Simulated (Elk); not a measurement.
**Mg K-edge absorption of CeMg**

```
Ce Mg
1.0
     3.89800    0.00000    0.00000
     0.00000    3.89800    0.00000
     0.00000    0.00000    3.89800
Ce Mg
1 1
Cartesian
  1.9490 1.9490 1.9490
  0.0000 0.0000 0.0000
```

Atom numbers follow the list: Ce1, Mg2.

The cell is COD entry 9008818, as deposited and not checked against the literature; nothing was relaxed.

Where the f shell is localised, expect the real compound to differ from this run without U.

Runs of this kind can end on a higher state of the open shell or of the magnetic order, so this needn't be the ground state of the method.

No spin–orbit coupling, which matters for the heavy atoms here.

These are results of DFT, PBE, all-electron APW+lo, Dirac cores, scalar-relativistic bands (Elk 11.2.3 with local patches), not measurements.

Sampling and basis: a Γ-centred 8×8×8 k mesh, Fermi–Dirac smearing of 0.272 eV, R·Kmax = 8 on the mean sphere radius, lmax = 10, spin-polarised from start moments Ce1 up, ending with a cell moment of 0.28 μB; Elk's stock basis has no local orbital for empty d or f shells, so empty levels can lie too high; no run of a second program bears this one out, and levels, gaps and moments can depend on Elk's basis and start.

The Mg 1s shell is put among the bands by a local orbital, and Im ε is summed over dipole transitions between independent particles: no core hole and no many-body shifts, Lorentzian width 0.27 eV, then smoothed by a Gaussian of σ = 0.45 eV. The mean is that of the xx, yy and zz components. Energies count from the threshold (the core level to the lowest empty state), 1255 eV on the Kohn–Sham scale; measured edges lie higher. Heights depend on the basis, and the smearing of the occupations adds weight just under the threshold. Peak positions grow less certain, by 1 to 2 eV, past some 12 eV over an onset, and fine ripples come from the finite k mesh.

**Question.** Where do the distinct peaks (prominence of 5 units or more within the range shown) of the orientation-averaged spectrum lie (height, with the largest as 100)?

**Answer.** 1.7 eV (47), 8.5 eV (93), 10.4 eV (100).

**Question.** Tabulate the spectrum, scaled to 100 at the maximum of the mean.

**Answer.** 
| E − threshold (eV) | mean |
| --- | --- |
| -1.5 | 5 |
| -0.5 | 16 |
| 0.4 | 34 |
| 1.4 | 46 |
| 2.3 | 41 |
| 3.3 | 24 |
| 4.2 | 26 |
| 5.2 | 53 |
| 6.1 | 60 |
| 7.1 | 70 |
| 8.0 | 90 |
| 9.0 | 89 |
| 9.9 | 97 |
| 10.9 | 95 |
| 11.9 | 88 |
| 12.8 | 79 |
| 13.8 | 61 |
| 14.7 | 57 |
| 15.7 | 40 |
| 16.6 | 39 |
| 17.6 | 63 |

Time and hardware: the Elk run behind this (2 atoms in its input) needed 31 min (wall time) on one thread (processor not recorded). Launch command: `OMP_NUM_THREADS=1 elk`.
